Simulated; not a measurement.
# CaSe: levels along high-symmetry lines

```xyz
2
Lattice="0.0000 2.9560 2.9560 2.9560 0.0000 2.9560 2.9560 2.9560 0.0000" Properties=species:S:1:pos:R:3 pbc="T T T"
Ca    0.0000    0.0000    0.0000
Se    2.9560    2.9560    2.9560
```

Atoms are numbered in the order listed.

The cell is COD entry 1010880, as deposited and not checked against the literature; nothing was relaxed. It is an old determination, and later ones may differ.

Level of theory: DFT, r2SCAN, all-electron LAPW, scalar-relativistic.

Settings: a Γ-centred 7×7×7 k mesh, Fermi–Dirac smearing of 0.02 eV, basis error target 0.25 meV/atom, no spin polarisation.

Points in fractions of the reciprocal vectors of this cell: Γ (0, 0, 0), X (0.5, 0, 0.5), U (0.625, 0.25, 0.625), K (0.375, 0.375, 0.75), L (0.5, 0.5, 0.5), W (0.5, 0.25, 0.75). The path runs Γ–X–U–K–Γ–L–W–X. Energies are in eV from the top of the valence band; (×n) counts levels within 4 meV of each other, which need not be degenerate by symmetry.

Task: List the levels at U between -20 and 4 eV.

Result: -11.51, -2.28, -2.04, -1.12, 3.78.

Task: List the levels at Γ between -20 and 4 eV.

Result: -12.19, 0.00 (×3).

Task: List the levels at K between -20 and 4 eV.

Result: -11.51, -2.28, -2.04, -1.12, 3.78.

Task: What is the band gap?

Result: 2.49 eV, indirect from Γ to X (0.5, 0, 0.5).

Kohn–Sham gaps of semilocal functionals usually fall short of measured ones.

The run behind this (2 atoms in its input) took 8.9 s on one thread of Intel Xeon 6975P-C (Granite Rapids), with a peak memory of 0.4 GiB. Command: `dft run input.yaml --threads 1 --pin off --max-ram 2048MiB --backend cpu --events-out ev --progress --plain --runs-dir out`. The host was shared, and the program was a development build.
